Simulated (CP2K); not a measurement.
Crystal: SnSe.

```xyz
2
Lattice="4.2568 0.0000 0.0000 2.1284 3.6865 0.0000 2.1284 1.2288 3.4756" Properties=species:S:1:pos:R:3 pbc="T T T"
Sn    0.0000    0.0000    0.0000
Se    4.2568    2.4577    1.7378
```

Measurements of this composition are mostly on another form, of space group No. 62.

```yaml
Program: CP2K 2026.2
Task: single point
Functional: PBE
Potentials_or_basis: POTENTIAL_UZH Sn GTH-PBE-q4, Se GTH-PBE-q6; TZVP-MOLOPT-PBE-GTH basis
Density_cutoff: 6123 eV
k_mesh: 8 × 8 × 8
Occupations: fermi-dirac, width 0.05 eV
Spin: no spin polarisation
```

On this cell: pressure 1.5 GPa; largest force zero by symmetry; band gap on the k mesh 0.58 eV, direct.

The same run follows on a disturbed copy (atoms moved at random, drawn with an rms of 0.05 Å):

```
CELL_PARAMETERS angstrom
4.25678 0.00000 0.00000
2.12839 3.68648 0.00000
2.12839 1.22883 3.47565
ATOMIC_POSITIONS crystal
Sn 0.98160 0.00231 0.00640
Se 0.49638 0.50511 0.50362
```

Question: What changes?

Answer: The energy moves by +0.3 meV/atom; pressure 1.6 GPa; largest force 0.022 eV/Å; band gap on the k mesh 0.57 eV, direct.

Forces in eV/Å, atoms in the order of the input:
```
Sn   0.021  0.002 -0.003
Se  -0.021 -0.002  0.003
```

Stress tensor (GPa, compression positive):
```
 1.65  0.01 -0.02
 0.01  1.57 -0.02
-0.02 -0.02  1.58
```

Caveats: spin-orbit coupling is left out, which moves the levels of the heavy elements; the basis of atomic orbitals isn't converged, which shifts pressures, moduli and gaps.

A k mesh can miss the band edges.

Run times: two timed runs behind this (PBE single point; inputs of 2 atoms) took 32 s of wall time each, on one thread of Intel Xeon Platinum 8488C (Sapphire Rapids). Launch command: `OMP_NUM_THREADS=1 cp2k.psmp -i snse_scf.inp -o snse_scf.out`. The hosts were shared with other jobs, which can slow a run.
